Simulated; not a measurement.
# A series in volume ratio on LaGePt

Plane-wave density functional theory, PAW datasets, Gaussian smearing 0.05 eV: equation of state, the given cell scaled in volume with shape and atoms relaxed at each volume. The results are calculated, by an electronic-structure code.

The cell before it is scaled or strained (space group I4_1md, No. 109):
```
cell vectors (Å)
  -2.1510     2.1510     7.5766
   2.1510    -2.1510     7.5766
   2.1510     2.1510    -7.5766
atoms (fractions of the cell vectors)
Ge  0.66940  0.16940  0.50000
Ge  0.91940  0.91940  0.00000
La  0.24940  0.74940  0.50000
La  0.49940  0.49940  0.00000
Pt  0.83520  0.33520  0.50000
Pt  0.08520  0.08520  0.00000
```

Settings of every row: paw set soft_2; functional PBE; spin treatment none; moment partition spheres; spin axis none; wave cutoff 420 eV; k mesh 10x10x10; symmetry use detected.

Atom hubbard u: 0 on all atoms.

Limits: no spin-orbit coupling, which can matter with elements this heavy; the cell comes from a prototype or a list of computed structures and needn't be the stable phase.

```csv
row,volume ratio,V (Å³/atom),pressure (GPa),energy above given cell (meV per atom)
1,0.945,22.084,6.233,23.62
2,0.96,22.435,4.327,12.1
3,0.98,22.902,2.031,2.88
4,1,23.37,-0.035,0
5,1.02,23.837,-1.883,2.82
6,1.04,24.304,?,?
7,1.07,25.006,-5.714,31.15
8,1.1,25.707,-7.542,60.26
```

Question: what pressure and energy above given cell should row 6 give?

Worked fit of pressure. Take u = (V_r/V)^(2/3) − 1 with V_r = 23.37 Å³ an atom, which is twice the finite (Eulerian) strain; such expansions in the strain, on which the Birch-Murnaghan equation of state is built, carry the rest volume and the bulk modulus. The shown rows have u = 0.03845, 0.02759, 0.01358, 0, -0.0131, -0.04411, -0.06156. Least squares give pressure = −0.0361 + 146.505 × u + 417.46 × u² + 299.7 × u³ GPa; a parabola predicts inner rows, each left out in turn, worse (root mean square 0.0098 against 0.0038 GPa). The rows lie off it by 0.002, -0.003, 0.000, 0.001, 0.001, -0.002, 0.001. The pressure vanishes at u = 0.0002, or V = 23.36 Å³ an atom, and there the bulk modulus with shape and atoms relaxed is B = −V dP/dV = (2/3)(1 + u) dP/du = 97.8 GPa. The withheld row has u = -0.02579, so the fit gives −0.0361 + 146.505 × (-0.02579) + 417.46 × (-0.02579)² + 299.7 × (-0.02579)³ = -3.542 GPa.

The calculation gave -3.559 GPa. The fit lies 0.017 GPa (0.12 % of the column's range) above it; its largest miss of a shown row is 0.003 GPa.

Worked fit of energy above given cell. Take u = (V_r/V)^(2/3) − 1 with V_r = 23.37 Å³ an atom, which is twice the finite (Eulerian) strain; such expansions in the strain, on which the Birch-Murnaghan equation of state is built, carry the rest volume and the bulk modulus. The shown rows have u = 0.03845, 0.02759, 0.01358, 0, -0.0131, -0.04411, -0.06156. Least squares give energy above given cell = 0.004 − 6.39 × u + 16011.5 × u² + 3476 × u³ meV per atom; a parabola predicts inner rows, each left out in turn, worse (root mean square 0.12 against 0.017 meV per atom). The rows lie off it by -0.01, 0.01, 0.00, 0.00, -0.01, 0.01, 0.00. Its lowest point lies at u = 0.0002, or V = 23.36 Å³ an atom, and the curvature there gives the bulk modulus with shape and atoms relaxed, B = (4/9)(1 + u)² E″(u)/V = 97.7 GPa. The withheld row has u = -0.02579, so the fit gives 0.004 − 6.39 × (-0.02579) + 16011.5 × (-0.02579)² + 3476 × (-0.02579)³ = 10.76 meV per atom.

The calculation gave 10.78 meV per atom. The fit lies 0.02 meV per atom (0.033 % of the column's range) below it; its largest miss of a shown row is 0.01 meV per atom.

Wall-clock times with 6 atoms in the input, where recorded: PBE fixed-volume relaxation (7 runs), 37 to 47 s each; PBE single point, 68 s. They ran on 4 threads of Intel Xeon 6975P-C (Granite Rapids). Launch command: `dft run input.yaml --threads 4 --pin off --max-ram 7168MiB --backend cpu --events-out ev --progress --plain --runs-dir out`. Each time covers all that its run computed. The hosts were shared, so the times are rough. The program was a development build.
